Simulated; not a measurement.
# TiFe (Pm-3m): further runs, part 2 of 2

Earlier steps stand in the parts before.

## 3. Relaxation of cell and atoms, RPBE+D4, collinear spin, ferromagnetic start

input.yaml

```yaml
crystal:
  lattice:
    - [2.976, 0.0, 0.0]
    - [0.0, 2.976, 0.0]
    - [0.0, 0.0, 2.976]
  atoms:
    - { symbol: Fe, position: [0.0, 0.0, 0.0], spin: 3.0 }
    - { symbol: Ti, position: [0.5, 0.5, 0.5], spin: 1.0 }
hamiltonian:
  xc: rpbe
  pseudopotentials: { kind: paw }
  dispersion: d4
magnetization:
  spin_polarized: true
kpoints:
  mp_grid: { grid: [9, 9, 9] }
scf:
  occupations: { method: fermi_dirac, width: 0.05 }
output:
  forces: true
  stress: true
relax:
  f_tol: 0.01
  max_steps: 40
  cell: { stress_tol: 0.05 }
```

Potentials or basis: built-in PAW.

Launch:

```sh
$ dft run input.yaml --threads 2 --pin off --max-ram 5632MiB --backend cpu --events-out ev --progress --plain --runs-dir out
```

The log of the run:

```text
Warning: RAYON_NUM_THREADS=2 ignored (pool sized by the plan → 2); use --threads N
Engine: dft, x86_64-unknown-linux-gnu
Pseudopotentials: kind: paw
Pseudopotential: Fe, paw, valence charge 16, recommended cutoff 420 eV (normal), Fe.paw
Pseudopotential: Ti, paw, valence charge 12, recommended cutoff 420 eV (normal), Ti.paw
Functional definition: RPBE
  parameter kappa = 0.804
  parameter beta = 0.06672455060314922
  exchange = rpbe_x(kappa = kappa, mu = beta*pi^2/3)
  correlation = pbe_c(beta = beta)
Crystal: 2 atoms, lattice volume = 26.357 Å³
Basis set: ecut = 420 eV, 485 PW (Γ), exchange–correlation on 40×40×40 points (8 copies of the dense FFT grid, shifted against one another)
Bands: 20, of which v1, the nominal top of the filled ones, is band 14 counted from 1 (13 counted from 0)
Symmetry: 48 space group operations
Space group: Pm-3m (ITA 221), of the structure as read, at distance tolerance 3.0e-5 Å
Magnetic group: BNS 221.92 (UNI 1594), of the structure as read, at distance tolerance 3.0e-5 Å
k-points: 35 of 729
Non-local potential: Fe, projectors of the file, l = 0: 3, l = 1: 2, l = 2: 3, l = 3: 1
Non-local potential: Ti, projectors of the file, l = 0: 3, l = 1: 2, l = 2: 3, l = 3: 1
PAW form: soft (Blöchl's): semilocal exchange-correlation on the pseudo side does not see the compensation charge
PAW frozen core: Fe, regenerated for the run's functional, and the local potential with it (the file was generated under x = pbe(κ = 0.804, μ = 0.2195149727645171), c = pbe(β = 0.06672455060314922))
PAW frozen core: Ti, regenerated for the run's functional, and the local potential with it (the file was generated under x = pbe(κ = 0.804, μ = 0.2195149727645171), c = pbe(β = 0.06672455060314922))
PAW one-centre angular grid: Fe, 590 points (default); XC on 64 Gauss nodes
PAW one-centre angular grid: Ti, 590 points (default); XC on 64 Gauss nodes
Initial density: superposition of atomic densities (chi_scale 0.1, normalization cell)
Starting moments: Σ|m| = 4 μB on 2 of 2 sites
Initial wavefunctions: pseudopotential atomic-orbital guess
Functional: x = rpbe, c = pbe(β = 0.06672455060314922)
SCF iter   1: F=—  HF=-6989.700760 eV  |F-HF|=—  |Δ(HF+E_count)|=         —  Δρ=9.23e-2 (↑9.23e-2 ↓3.60e-2)  dr2=1.69e0  dr2_m=7.10e-1  M=2.341 μB ∫|m|=2.487 μB  β_m=0.30  ethr=3.10e-3  ⟨swp⟩=3.8  Hψ=5288  notcnv=0
Mixer restart at iter 1: flushing history
preconditioner: auto → none  [metal: Δε(μ)=0.019 eV  Ē_g=5.695 eV  σ=0.050 eV  W_gap=0.10  n_scr=6 (ndim 8)  ℏωp=25.1 eV  f_vac=0.000  D(μ)=3.09/eV (n_scr^D=32)  sad-step TF]
SCF iter   2: F=—  HF=-6989.362565 eV  |F-HF|=—  |Δ(HF+E_count)|=   3.38e-1  Δρ=6.21e-2 (↑6.21e-2 ↓3.51e-2)  dr2=5.65e-1  dr2_m=4.99e-1  M=2.098 μB ∫|m|=2.366 μB  β_m=0.55  ethr=3.10e-3  ⟨swp⟩=2.4  Hψ=2528  notcnv=0  defer=40
SCF iter   3: F=—  HF=-6990.440764 eV  |F-HF|=—  |Δ(HF+E_count)|=    1.08e0  Δρ=6.46e-2 (↑6.46e-2 ↓3.71e-2)  dr2=1.22e0  dr2_m=3.52e-1  M=1.417 μB ∫|m|=2.391 μB  β_m=0.49  ethr=2.02e-3  ⟨swp⟩=3.2  Hψ=3053  notcnv=0  defer=40
SCF iter   4: F=—  HF=-6990.663483 eV  |F-HF|=—  |Δ(HF+E_count)|=   2.23e-1  Δρ=2.98e-2 (↑2.33e-2 ↓2.98e-2)  dr2=6.19e-2  dr2_m=1.57e-1  M=1.042 μB ∫|m|=2.439 μB  β_m=0.29  ethr=2.02e-3  ⟨swp⟩=2.8  Hψ=2879  notcnv=0  defer=41
SCF iter   5: F=—  HF=-6991.444012 eV  |F-HF|=—  |Δ(HF+E_count)|=         —  Δρ=1.06e-1 (↑1.06e-1 ↓9.33e-2)  dr2=4.65e-2  dr2_m=2.35e0  M=0.043 μB ∫|m|=1.101 μB  β_m=1.00  ethr=2.21e-4  ⟨swp⟩=2.4  Hψ=2303  notcnv=0  defer=41
[... 40 lines left out ...]
preconditioner: auto → none  [insulator: Δε(μ)=0.140 eV  Ē_g=4.843 eV  σ=0.050 eV  W_gap=0.51  n_scr=6 (ndim 8)  ℏωp=25.5 eV  f_vac=0.000  D(μ)=0.68/eV (n_scr^D=6)  ε∞_Penn≈28.7]
SCF iter   2: F=—  HF=-6991.149715 eV  |F-HF|=—  |Δ(HF+E_count)|=   1.62e-8  Δρ=1.47e-5 (↑1.44e-5 ↓1.47e-5)  dr2=6.88e-8  dr2_m=2.39e-11  M=-0.000 μB ∫|m|=0.000 μB  β_m=0.51  ethr=1.52e-9  ⟨swp⟩=2.0  Hψ=1842  notcnv=0
SCF iter   3: F=—  HF=-6991.149715 eV  |F-HF|=—  |Δ(HF+E_count)|=   2.00e-7  Δρ=1.13e-5 (↑1.13e-5 ↓1.09e-5)  dr2=6.46e-8  dr2_m=1.75e-11  M=-0.000 μB ∫|m|=0.000 μB  β_m=0.46  ethr=2.46e-10  ⟨swp⟩=2.0  Hψ=2402  notcnv=0
SCF iter   4: F=—  HF=-6991.149715 eV  |F-HF|=—  |Δ(HF+E_count)|=   2.58e-8  Δρ=3.37e-6 (↑3.14e-6 ↓3.37e-6)  dr2=6.07e-9  dr2_m=1.25e-11  M=-0.000 μB ∫|m|=0.000 μB  β_m=0.73  ethr=2.31e-10  ⟨swp⟩=2.0  Hψ=1813  notcnv=0
SCF iter   5: F=—  HF=-6991.149715 eV  |F-HF|=—  |Δ(HF+E_count)|=   9.56e-8  Δρ=1.51e-6 (↑1.31e-6 ↓1.51e-6)  dr2=1.76e-9  dr2_m=3.94e-12  M=-0.000 μB ∫|m|=0.000 μB  β_m=0.65  ethr=2.17e-11  ⟨swp⟩=2.0  Hψ=2400  notcnv=0
SCF iter   6: F=—  HF=-6991.149715 eV  |F-HF|=—  |Δ(HF+E_count)|=   1.00e-8  Δρ=7.90e-7 (↑6.42e-7 ↓7.90e-7)  dr2=3.90e-10  dr2_m=1.93e-12  M=-0.000 μB ∫|m|=0.000 μB  β_m=0.83  ethr=6.28e-12  ⟨swp⟩=3.0  Hψ=2442  notcnv=0
SCF iter   7: F=—  HF=-6991.149715 eV  |F-HF|=—  |Δ(HF+E_count)|=   2.61e-9  Δρ=3.90e-7 (↑2.87e-7 ↓3.90e-7)  dr2=1.34e-10  dr2_m=6.63e-13  M=-0.000 μB ∫|m|=0.000 μB  β_m=0.91  ethr=1.39e-12  ⟨swp⟩=2.0  Hψ=2398  notcnv=0
SCF iter   8: F=—  HF=-6991.149715 eV  |F-HF|=—  |Δ(HF+E_count)|=  2.99e-10  Δρ=1.45e-7 (↑1.09e-7 ↓1.45e-7)  dr2=2.02e-11  dr2_m=9.45e-14  M=-0.000 μB ∫|m|=0.000 μB  β_m=0.96  ethr=1.00e-12  ⟨swp⟩=2.0  Hψ=1860  notcnv=0
SCF iter   9: F=—  HF=-6991.149715 eV  |F-HF|=—  |Δ(HF+E_count)|=  4.73e-11  Δρ=1.06e-8 (↑1.06e-8 ↓4.84e-9)  dr2=6.17e-14  dr2_m=2.51e-15  M=-0.000 μB ∫|m|=0.000 μB  β_m=0.89  ethr=1.00e-12  ⟨swp⟩=2.1  Hψ=1791  notcnv=0
SCF iter  10: F=-6991.149715 eV  HF=-6991.149715 eV  |F-HF|=0.00e0  |Δ(HF+E_count)|=    0.00e0  Δρ=2.35e-8 (↑2.12e-8 ↓2.35e-8)  dr2=6.04e-13  dr2_m=3.30e-16  M=-0.000 μB ∫|m|=0.000 μB  ethr=1.00e-12  ⟨swp⟩=2.8  Hψ=4309  notcnv=0
the starting moments were not kept: the SCF closed with an absolute magnetisation of 1.1e-7 μB, where they sum to 4 μB in size (2 sites). That is at most 0.1 of that sum. Measured as dr2_m measures the in/out step, that magnetisation stands 7.1e-15 eV from none, at or under the dr2_threshold of 2.0e-11 eV: it is no larger than a step whose dr2_m would equal this threshold.
SCF 3 converged in 10 iterations: F = -6991.149715 eV  dr2 = 6.04e-13
relax step   3: F+E_penalty+E_count = -6991.14971500 eV  Δ(F+E_penalty+E_count) = +3.542e-4 eV  max|allowed force component| = 5.259e-30 eV/Å  Δτ_max = 0.0000 Å  P = +0.006 GPa  Ω = 25.504 Å³  stress off target by 6.29e-3 GPa  SCF on the basis re-selected at this cell (its energy is not comparable with the rows above)  (10 SCF iters)
basis re-selected at this cell: Δ(F+E_penalty+E_count) = +3.542e-4 eV, ΔP = +0.022 GPa vs the last step (what re-selecting the basis moved, of the pressure what is left beyond the Pulay correction that the steps carried, after the strain that the cell walked since its last selection, with what the two solves' SCF thresholds leave and, on support functions, any second-order correction that the steps lacked; it is no measure of the basis error at this ecutwfc). This SCF's stress stands 6.29e-3 GPa from its target on what of the cell is left free (relax.cell.stress_tol is 5.00e-2 GPa) and its largest allowed force component is 5.26e-30 eV/Å (relax.f_tol is 1.00e-2 eV/Å): within both
SCF converged after 10 iterations
Magnetization: -0.0000 μB (14.0000 up, 14.0000 down)
Absolute magnetization: 0.0000 μB (∫|ρ↑−ρ↓|, with the PAW one-centre terms)
Spin contamination: 0.0000 ħ² per cell (⟨S²⟩ above its minimum at these occupations)
Per-site moments (μB) at R_I (Å): [(5.6111600625525e-8, 1.051539900605449), (-3.734921343018887e-8, 1.051539900605449)]
Free energy (F): -6991.149715 eV
Harris-Foulkes:  -6991.149715 eV  (|F-HF|=0.00e0)
Internal energy: -6991.144574 eV  (E = F + TS)
E sigma→0 (E₀):  -6991.147144 eV
Entropy (-TS):   -0.005141 eV (-2.571 meV/atom)
Fermi energy:    17.764690 eV
--- Per-component energies (eV) ---
  E_band       = -334.027865
  E_kinetic    = 630.502461
  E_local      = -2902.363340  (includes V_loc(G=0)·N_el)
  E_nonlocal   = 219.129584
  E_hartree    = 1231.497197
  E_xc         = -218.219844
  E_vxc        = -277.162786  (∫ρ·V_xc dr)
  E_paw        = -2421.302187  (= ΣΔE_a)
  E_vpaw       = -467.129200  (= ΣTr[D̂ρ^β])
  E_aug_tail   = 0.001055  (compensation charges beyond the density's cutoff)
  E_ewald      = -3529.194141
  E_disp       = -1.094970  (pairwise vdW)
  E_core_change = -0.100389  (= ΣΔE_core)
  E_smearing   = -0.005141  (= −TS)
  E_closure    = -0.000000  (closes the sum)
  Σ components = -6991.149715   (vs F -6991.149715, Δ=0.00e0)
--- Forces (eV/Å), atoms counted from 1 ---
  atom   1  Fe     0.00000000     0.00000000     0.00000000
  atom   2  Ti    -0.00000000    -0.00000000     0.00000000
  max |Σ_I F_I| component: 1.05e-29 eV/Å
--- Stress (GPa, compression-positive) ---
        0.006289      -0.000000       0.000000
       -0.000000       0.006289      -0.000000
        0.000000      -0.000000       0.006289
  P = ⅓ Tr σ = 0.0063 GPa (0.063 kbar)
--- Relaxed structure (2 steps of the walk, 2 accepted, 1 SCFs on fresh bases) ---
  F+E_penalty+E_count = -6991.14971500 eV   max|allowed force component| = 5.259e-30 eV/Å   (the final SCF, on the basis selected at the relaxed cell)
  cell:  # Å, volume = 25.5043 Å³
    - [2.943548337833641, 1.6049416203226965e-35, 2.5679065925163143e-34]
    - [1.6049416203226965e-35, 2.943548337833641, 0.0]
    - [2.5679065925163143e-34, 0.0, 2.943548337833641]
  atoms:
    - { symbol: Fe, position: [-1.5635075510769112e-38, -6.487900055202698e-142, 0.0] }
    - { symbol: Ti, position: [0.5, 0.5, 0.5] }
```

Wall time 6.5 s (2 threads of Intel Xeon Platinum 8259CL at 2.50GHz (Skylake/Cascade Lake), shared host); peak memory 0.39 GiB.

What came out:

- Free energy: -6991.1497 eV
- Relaxed volume: 12.75 Å³/atom
- Relaxed cell: a = 2.944 Å, b = 2.944 Å, c = 2.944 Å, α = 90.00°, β = 90.00°, γ = 90.00°
- Space group after relaxing (to 0.05 Å): Pm-3m (No. 221)
- Energy gained by relaxing: 8.1 meV/atom
- Ionic steps: 3
- Pressure after relaxing: 0.0 GPa
- Net moment: 0.00 μB per cell
- Absolute moment: 0.00 μB per cell

Step by step:
| step | energy change (eV) | largest force (eV/Å) | volume (Å³) |
| --- | --- | --- | --- |
| 1 | 0.0000 | 0.0000 | 26.36 |
| 2 | -0.0165 | 0.0000 | 25.50 |
| 3 | -0.0162 | 0.0000 | 25.50 |

Final structure:
```
CELL_PARAMETERS angstrom
2.94355 0.00000 0.00000
0.00000 2.94355 0.00000
0.00000 0.00000 2.94355
ATOMIC_POSITIONS crystal
Fe 0.00000 0.00000 0.00000
Ti 0.50000 0.50000 0.50000
```

Caveat: the starting moments collapsed, and a magnetic state may lie lower; the plane-wave basis is chosen anew once the cell has moved, so the energies of steps on either side of that aren't comparable; the PAW data sets come from PBE, with cores solved anew for the run's functional, which leaves a small shift of forces and pressure; the starting moments weren't kept.

## 4. Relaxation of cell and atoms, revPBE+D3(BJ), collinear spin, ferromagnetic start

Edit input.yaml of step 3 so:

```diff
@@ -9,5 +9,5 @@
 hamiltonian:
-  xc: rpbe
+  xc: revpbe
   pseudopotentials: { kind: paw }
-  dispersion: d4
+  dispersion: d3bj
 magnetization:
@@ -21,2 +21,6 @@
   stress: true
+  write_density: true
+  write_potential: true
+  elf: true
+  volumetric_format: npy
 relax:
```

Launch:

```sh
$ dft run input.yaml --threads 2 --pin off --max-ram 5632MiB --backend cpu --events-out ev --progress --plain --runs-dir out
```

Run time: 7.4 s. Hardware: 2 threads of Intel Xeon Platinum 8259CL at 2.50GHz (Skylake/Cascade Lake), shared host; peak memory 0.39 GiB.

It converged, with:

```yaml
Free_energy: -6989.5121 eV
Relaxed_volume: 12.25 Å³/atom
Relaxed_cell: a = 2.904 Å, b = 2.904 Å, c = 2.904 Å, α = 90.00°, β = 90.00°, γ = 90.00°
Space_group_after_relaxing_to_0.05_Å: Pm-3m (No. 221)
Energy_gained_by_relaxing: 40.7 meV/atom
Ionic_steps: 4
Pressure_after_relaxing: 0.0 GPa
Band_gap_on_the_k_mesh: none (metal or under the smearing width)
Net_moment: 0.00 μB per cell
Absolute_moment: 0.00 μB per cell
```

The path:
| step | energy change (eV) | largest force (eV/Å) | volume (Å³) |
| --- | --- | --- | --- |
| 1 | 0.0000 | 0.0000 | 26.36 |
| 2 | -0.0823 | 0.0000 | 24.48 |
| 3 | -0.0823 | 0.0000 | 24.50 |
| 4 | -0.0814 | 0.0000 | 24.50 |

Final structure:
```
CELL_PARAMETERS angstrom
2.90443 0.00000 0.00000
0.00000 2.90443 0.00000
0.00000 0.00000 2.90443
ATOMIC_POSITIONS crystal
Fe 0.00000 0.00000 0.00000
Ti 0.50000 0.50000 0.50000
```

Levels at points of the mesh, in eV from the Fermi level:
Spin up:
```
           k point  band 11  band 12  band 13  band 14  band 15  band 16  band 17  band 18
(0.00, 0.00, 0.00)    -3.98    -1.05    -1.05    -1.05     1.41     1.41     3.44     3.44
```
Spin down:
| k point | band 10 | band 11 | band 12 | band 13 | band 14 | band 15 | band 16 | band 17 | band 18 | band 19 |
| --- | --- | --- | --- | --- | --- | --- | --- | --- | --- | --- |
| (0.00, 0.00, 0.00) | -3.98 | -3.98 | -1.05 | -1.05 | -1.05 | 1.41 | 1.41 | 3.44 | 3.44 | 3.44 |

Caveat: the starting moments collapsed, and a magnetic state may lie lower; the plane-wave basis is chosen anew once the cell has moved, so the energies of steps on either side of that aren't comparable; pairwise dispersion overbinds metals, which lowers pressure and volume; the PAW data sets come from PBE, with cores solved anew for the run's functional, which leaves a small shift of forces and pressure; the starting moments weren't kept.
